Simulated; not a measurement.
# NbRu (P4/mmm): a series of runs

One crystal, NbRu, is run at these levels: LDA; tasks: single point, equation of state.

Everything below comes from runs of the program. Logs are shortened: lines on timing, memory, paths and dates and some standing lists are left out, and cuts for length are marked.

**1. Starting point**

The structure is tetragonal, space group P4/mmm (No. 123). The conventional cell has a = 3.000 Å, b = 3.000 Å, c = 3.380 Å, α = 90.00°, β = 90.00°, γ = 90.00°. Around Ru (site symmetry 4/mmm) lie 8 Nb at 2.71 Å and 4 Ru at 3.00 Å. Nb (site symmetry 4/mmm) has 8 Ru at 2.71 Å and 4 Nb at 3.00 Å as nearest neighbours.

**2. Single point, LDA, 14.30 Å³/atom (volume scaled by 0.94)**

input.yaml

```yaml
crystal:
  lattice:
    - [2.9387583261, 0.0, 0.0]
    - [0.0, 2.9387583261, 0.0]
    - [0.0, 0.0, 3.3110010475]
  atoms:
    - { symbol: Ru, position: [0.5, 0.5, 0.5] }
    - { symbol: Nb, position: [0.0, 0.0, 0.0] }
kpoints:
  mp_grid: { grid: [9, 9, 8] }
scf:
  occupations: { method: fermi_dirac, width: 0.05 }
hamiltonian:
  xc: lda
  pseudopotentials: { kind: all_electron, lapw: { basis_error: 0.001 } }
output:
  forces: true
  stress: true
  eigenvalues: true
```

Potentials or basis: all-electron LAPW, scalar-relativistic.

On the command line:

```bash
$ dft run input.yaml --threads 1 --pin off --max-ram 3072MiB --backend cpu --events-out ev --progress --plain --runs-dir out
```

Standard output:

```text
Warning: RAYON_NUM_THREADS=1 ignored (pool sized by the plan → 1); use --threads N
LAPW: plane waves up to 8.369 Å⁻¹, error target 1.0e-3 eV per atom; small_component_spin mean_spin; Nb in spheres of 1.301 Å, 31 of its electrons in bands, Dirac shells []; Ru in spheres of 1.356 Å, 26 of its electrons in bands, Dirac shells [] (how accurate: hamiltonian.pseudopotentials.lapw.basis_error, Limitations)
Engine: dft, aarch64-unknown-linux-gnu
Pseudopotentials: kind: all_electron
Pseudopotential: Ru, LAPW, valence charge 26, lapw/all_electron/scalar/gaussian/Ru, Koelling and Harmon's equation, gaussian nucleus
Pseudopotential: Nb, LAPW, valence charge 31, lapw/all_electron/scalar/gaussian/Nb, Koelling and Harmon's equation, gaussian nucleus
Functional definition: SPW92
  exchange = slater_x
  correlation = pw_c
Crystal: 2 atoms, lattice volume = 28.595 Å³
Basis set: ecut = 266.82773806204966 eV, 277 PW (Γ), exchange–correlation at level 2
Bands: 35, of which v1, the nominal top of the filled ones, is band 29 counted from 1 (28 counted from 0)
Symmetry: 16 space group operations
Space group: P4/mmm (ITA 123), of the structure as read, at distance tolerance 3.1e-5 Å
k-points: 75 of 648
Non-local potential: Ru, projectors of the file, none
Non-local potential: Nb, projectors of the file, none
Initial density: superposition of atomic densities (chi_scale 0.1, normalization cell, long waves kept (reshape's long-wave potential 0.00 eV rms))
Initial wavefunctions: plane waves of lowest kinetic energy (no species holds an atomic orbital)
Functional: x = slater, c = lda
iter 1 solved again at ethr=1.24e-3 eV; its pass at ethr=1.00e-1 eV (dr2=7.07e-1 eV) is discarded
SCF iter   1: F=—  HF=-227012.373556 eV  |F-HF|=—  |Δ(HF+E_count)|=         —  Δρ=5.31e-2  dr2=7.08e-1  ethr=1.24e-3  ⟨swp⟩=2.1  Hψ=16231  notcnv=0
preconditioner: auto → Kerker (q_TF=auto, 3.061 Å⁻¹)  [metal: Δε(μ)=0.016 eV  Ē_g=8.332 eV  σ=0.050 eV  W_gap=0.08  n_scr=18 (ndim 8)  ℏωp=25.0 eV  f_vac=0.000  D(μ)=2.86/eV (n_scr^D=28)]
SCF iter   2: F=—  HF=-227011.553271 eV  |F-HF|=—  |Δ(HF+E_count)|=   8.20e-1  Δρ=4.40e-2  dr2=9.91e-1  ethr=1.24e-3  ⟨swp⟩=2.1  Hψ=8177  notcnv=0
SCF iter   3: F=—  HF=-227011.584491 eV  |F-HF|=—  |Δ(HF+E_count)|=   3.12e-2  Δρ=3.41e-2  dr2=4.36e-1  ethr=1.24e-3  ⟨swp⟩=2.1  Hψ=7223  notcnv=0
SCF iter   4: F=—  HF=-227011.340833 eV  |F-HF|=—  |Δ(HF+E_count)|=   2.44e-1  Δρ=1.50e-2  dr2=1.01e-1  ethr=7.65e-4  ⟨swp⟩=2.0  Hψ=7345  notcnv=0
iter 5 solved again at ethr=4.49e-6 eV; its pass at ethr=1.77e-4 eV (dr2=2.56e-3 eV) is discarded
SCF iter   5: F=—  HF=-227011.329810 eV  |F-HF|=—  |Δ(HF+E_count)|=         —  Δρ=3.34e-3  dr2=2.56e-3  ethr=4.49e-6  ⟨swp⟩=2.0  Hψ=12913  notcnv=0
the basis was enlarged: its passes take 410.3 KiB over the memory plan, 1 of 1 planned eigensolver slots
SCF iter   6: F=—  HF=-227011.329224 eV  |F-HF|=—  |Δ(HF+E_count)|=   5.86e-4  Δρ=1.28e-3  dr2=3.72e-4  ethr=4.48e-6  ⟨swp⟩=2.0  Hψ=7734  notcnv=0
SCF iter   7: F=—  HF=-227011.329205 eV  |F-HF|=—  |Δ(HF+E_count)|=   1.95e-5  Δρ=5.89e-4  dr2=1.38e-4  ethr=6.53e-7  ⟨swp⟩=2.0  Hψ=7735  notcnv=0
SCF iter   8: F=—  HF=-227011.329193 eV  |F-HF|=—  |Δ(HF+E_count)|=   1.15e-5  Δρ=2.71e-4  dr2=3.63e-5  ethr=2.42e-7  ⟨swp⟩=2.0  Hψ=7734  notcnv=0
SCF iter   9: F=—  HF=-227011.329187 eV  |F-HF|=—  |Δ(HF+E_count)|=   6.80e-6  Δρ=3.06e-5  dr2=3.51e-7  ethr=6.37e-8  ⟨swp⟩=2.0  Hψ=7734  notcnv=0
SCF iter  10: F=-227011.329187 eV  HF=-227011.329187 eV  |F-HF|=3.69e-8  |Δ(HF+E_count)|=   5.48e-8  Δρ=1.20e-5  dr2=5.95e-8  ethr=6.16e-10  ⟨swp⟩=2.0  Hψ=7734  notcnv=0
SCF 1 converged in 10 iterations: F = -227011.329187 eV  dr2 = 5.95e-8
SCF converged after 10 iterations
Free energy (F): -227011.329187 eV
Harris-Foulkes:  -227011.329187 eV  (|F-HF|=3.69e-8)
Internal energy: -227011.306500 eV  (E = F + TS)
E sigma→0 (E₀):  -227011.317843 eV
Entropy (-TS):   -0.022687 eV (-11.343 meV/atom)
Fermi energy:    25.446246 eV
--- Per-component energies (eV) ---
  E_band       = -6845.182070
  E_kinetic    = 235456.397862
  E_xc         = -6651.991791
  E_electrostatic = -455815.712570  (all electrons and nuclei)
  E_smearing   = -0.022687  (= −TS)
  E_closure    = 0.000000  (closes the sum)
  E_atoms      = -226989.113989  (free atoms, spherical and without spin; not in F)
  Σ components = -227011.329187   (vs F -227011.329187, Δ=0.00e0)
  Basis errors (estimates in eV, not in F): energy 2.4e-4 per atom: plane waves 2.0e-4 (1.0e-4 summed), levels above the bands 1.0e-93, relativity 7.1e-9, radial functions 4.0e-5, core shells 7.0e-7; eigenvalues (radial functions only) 2.8e-6; not estimated: angular momenta, meshes, grids; target (lapw.basis_error) 1.0e-3; muffin-tin radii Nb 1.301 Å, Ru 1.356 Å
--- Forces (eV/Å), atoms counted from 1 ---
  atom   1  Ru    -0.00000000    -0.00000000     0.00000000
  atom   2  Nb     0.00000000    -0.00000000    -0.00000000
  max |Σ_I F_I| component: 2.48e-29 eV/Å
--- Stress (GPa, compression-positive) ---
       18.707608      -0.000000       0.000000
       -0.000000      18.707608      -0.000000
        0.000000      -0.000000      17.435670
  P = ⅓ Tr σ = 18.2836 GPa (182.836 kbar)
--- Band table (eV; the first three rows and the last of 75) ---
  k-point 0: bands = ["-408.6530", "-317.2718", "-317.2707", "-317.2707", "-244.3520", "-244.3248", "-244.3094", "-244.3094", "-244.2782", "-167.5335", "-167.5288", "-167.5214", "-167.5191", "-167.5191", "-47.3306", "-29.5985", "-17.4697", "-17.3234", "-17.3234", "-5.6265", "-5.3848", "-5.3848", "17.7066", "18.9636", "19.2582", "22.8584", "22.8584", "23.9805", "25.6780", "27.2933", "29.6216", "29.8611", "29.8611", "32.8307", "35.9473"]
  k-point 1: bands = ["-408.6530", "-317.2718", "-317.2707", "-317.2707", "-244.3520", "-244.3248", "-244.3094", "-244.3094", "-244.2782", "-167.5335", "-167.5288", "-167.5214", "-167.5191", "-167.5191", "-47.3298", "-29.5980", "-17.4732", "-17.3214", "-17.3214", "-5.6773", "-5.3879", "-5.3879", "18.0281", "19.2130", "19.4128", "22.9284", "22.9284", "24.0707", "25.2907", "27.2417", "29.1292", "29.1292", "29.4287", "32.0469", "37.0147"]
  k-point 2: bands = ["-408.6530", "-317.2718", "-317.2707", "-317.2707", "-244.3520", "-244.3248", "-244.3094", "-244.3094", "-244.2782", "-167.5335", "-167.5288", "-167.5214", "-167.5191", "-167.5191", "-47.3280", "-29.5969", "-17.4817", "-17.3165", "-17.3165", "-5.7983", "-5.3955", "-5.3955", "18.9082", "19.8639", "19.8704", "23.1431", "23.1431", "24.3130", "24.3309", "26.9764", "27.7680", "27.7680", "28.9485", "30.4240", "39.3522"]
  k-point 74: bands = ["-408.6530", "-317.2718", "-317.2707", "-317.2707", "-244.3520", "-244.3247", "-244.3094", "-244.3094", "-244.2782", "-167.5335", "-167.5288", "-167.5214", "-167.5191", "-167.5191", "-47.2864", "-29.4265", "-17.5261", "-17.5243", "-17.4773", "-6.0724", "-6.0670", "-5.7930", "21.4885", "21.6232", "22.1184", "22.4295", "22.6285", "22.7309", "25.0950", "26.1451", "28.8040", "29.9829", "34.0834", "35.6952", "36.3173"]
```

Run time: 28 s. Hardware: 1 thread of Arm Neoverse V1, shared host; peak memory 0.42 GiB.

What came out:

```
Free energy            : -227011.3292 eV
Pressure               : 18.3 GPa
Band gap on the k mesh : none (metal or under the smearing width)
```

**3. Single point, LDA, 14.60 Å³/atom (volume scaled by 0.96)**

Edit input.yaml of step 2 so:

```diff
@@ -2,5 +2,5 @@
   lattice:
-    - [2.9387583261, 0.0, 0.0]
-    - [0.0, 2.9387583261, 0.0]
-    - [0.0, 0.0, 3.3110010475]
+    - [2.9594544892, 0.0, 0.0]
+    - [0.0, 2.9594544892, 0.0]
+    - [0.0, 0.0, 3.3343187245]
   atoms:
```

Potentials or basis: all-electron LAPW, scalar-relativistic.

On the command line:

```bash
$ dft run input.yaml --threads 1 --pin off --max-ram 3072MiB --backend cpu --events-out ev --progress --plain --runs-dir out
```

It took 29 s on 1 thread of Arm Neoverse V1, shared host; peak memory 0.42 GiB.

It converged, with:

| Quantity | Value |
| --- | --- |
| Free energy | -227011.3853 eV |
| Pressure | 11.4 GPa |
| Band gap on the k mesh | none (metal or under the smearing width) |

**4. Single point, LDA, 14.91 Å³/atom (volume scaled by 0.98)**

Edit input.yaml of step 3 so:

```diff
@@ -2,5 +2,5 @@
   lattice:
-    - [2.9594544892, 0.0, 0.0]
-    - [0.0, 2.9594544892, 0.0]
-    - [0.0, 0.0, 3.3343187245]
+    - [2.9798651651, 0.0, 0.0]
+    - [0.0, 2.9798651651, 0.0]
+    - [0.0, 0.0, 3.3573147527]
   atoms:
```

On the command line:

```bash
$ dft run input.yaml --threads 1 --pin off --max-ram 3072MiB --backend cpu --events-out ev --progress --plain --runs-dir out
```

It took 29 s on 1 thread of Arm Neoverse V1, shared host; peak memory 0.41 GiB.

Results (log left out):

```
Free energy            : -227011.4166 eV
Pressure               : 5.2 GPa
Band gap on the k mesh : none (metal or under the smearing width)
```

**5. Single point, LDA, 15.21 Å³/atom**

Edit input.yaml of step 4 so:

```diff
@@ -2,5 +2,5 @@
   lattice:
-    - [2.9798651651, 0.0, 0.0]
-    - [0.0, 2.9798651651, 0.0]
-    - [0.0, 0.0, 3.3573147527]
+    - [3.0, 0.0, 0.0]
+    - [0.0, 3.0, 0.0]
+    - [0.0, 0.0, 3.38]
   atoms:
```

On the command line:

```bash
$ dft run input.yaml --threads 1 --pin off --max-ram 3072MiB --backend cpu --events-out ev --progress --plain --runs-dir out
```

Run time: 28 s. Hardware: 1 thread of Arm Neoverse V1, shared host; peak memory 0.41 GiB.

The run converged. Its results:

- Free energy: -227011.4257 eV
- Pressure: -0.4 GPa
- Band gap on the k mesh: none (metal or under the smearing width)

**6. Single point, LDA, 15.51 Å³/atom (volume scaled by 1.02)**

Edit input.yaml of step 5 so:

```diff
@@ -2,5 +2,5 @@
   lattice:
-    - [3.0, 0.0, 0.0]
-    - [0.0, 3.0, 0.0]
-    - [0.0, 0.0, 3.38]
+    - [3.0198681287, 0.0, 0.0]
+    - [0.0, 3.0198681287, 0.0]
+    - [0.0, 0.0, 3.4023847583]
   atoms:
```

Potentials or basis: all-electron LAPW, scalar-relativistic.

On the command line:

```bash
$ dft run input.yaml --threads 1 --pin off --max-ram 3072MiB --backend cpu --events-out ev --progress --plain --runs-dir out
```

Wall time 26 s (1 thread of Arm Neoverse V1, shared host); peak memory 0.42 GiB.

The run converged. Its results:

| Item | Value |
| --- | --- |
| Free energy | -227011.4145 eV |
| Pressure | -5.4 GPa |
| Band gap on the k mesh | none (metal or under the smearing width) |

**7. Single point, LDA, 15.82 Å³/atom (volume scaled by 1.04)**

Edit input.yaml of step 6 so:

```diff
@@ -2,5 +2,5 @@
   lattice:
-    - [3.0198681287, 0.0, 0.0]
-    - [0.0, 3.0198681287, 0.0]
-    - [0.0, 0.0, 3.4023847583]
+    - [3.0394782115, 0.0, 0.0]
+    - [0.0, 3.0394782115, 0.0]
+    - [0.0, 0.0, 3.4244787849]
   atoms:
```

On the command line:

```bash
$ dft run input.yaml --threads 1 --pin off --max-ram 3072MiB --backend cpu --events-out ev --progress --plain --runs-dir out
```

It took 25 s on 1 thread of Arm Neoverse V1, shared host; peak memory 0.41 GiB.

The run converged. Its results:

```yaml
Free_energy: -227011.3853 eV
Pressure: -9.9 GPa
Band_gap_on_the_k_mesh: none (metal or under the smearing width)
```

**8. Single point, LDA, 16.12 Å³/atom (volume scaled by 1.06)**

Edit input.yaml of step 7 so:

```diff
@@ -2,5 +2,5 @@
   lattice:
-    - [3.0394782115, 0.0, 0.0]
-    - [0.0, 3.0394782115, 0.0]
-    - [0.0, 0.0, 3.4244787849]
+    - [3.0588384673, 0.0, 0.0]
+    - [0.0, 3.0588384673, 0.0]
+    - [0.0, 0.0, 3.4462913398]
   atoms:
```

On the command line:

```bash
$ dft run input.yaml --threads 1 --pin off --max-ram 3072MiB --backend cpu --events-out ev --progress --plain --runs-dir out
```

It took 25 s on 1 thread of Arm Neoverse V1, shared host; peak memory 0.41 GiB.

Results (log left out):

- Free energy: -227011.3397 eV
- Pressure: -14.0 GPa
- Band gap on the k mesh: none (metal or under the smearing width)

**9. Equation of state, LDA**

Potentials or basis: all-electron LAPW, scalar-relativistic.

No new run: the results of the series are fitted here.

What came out:

- Equilibrium volume: 15.19 Å³/atom
- Bulk modulus at fixed shape and positions: 266 GPa
- Pressure derivative of the bulk modulus: 4.2

Energy against volume, from the lowest point:
| volume (Å³/atom) | energy (meV/atom) |
| --- | --- |
| 14.297 | 48.23 |
| 14.602 | 20.17 |
| 14.906 | 4.51 |
| 15.210 | 0.00 |
| 15.514 | 5.56 |
| 15.818 | 20.19 |
| 16.123 | 42.97 |

Caveat: the cell was scaled at fixed shape and fractional positions, which overstates the stiffness of a crystal with free parameters, most of all of layers and chains.
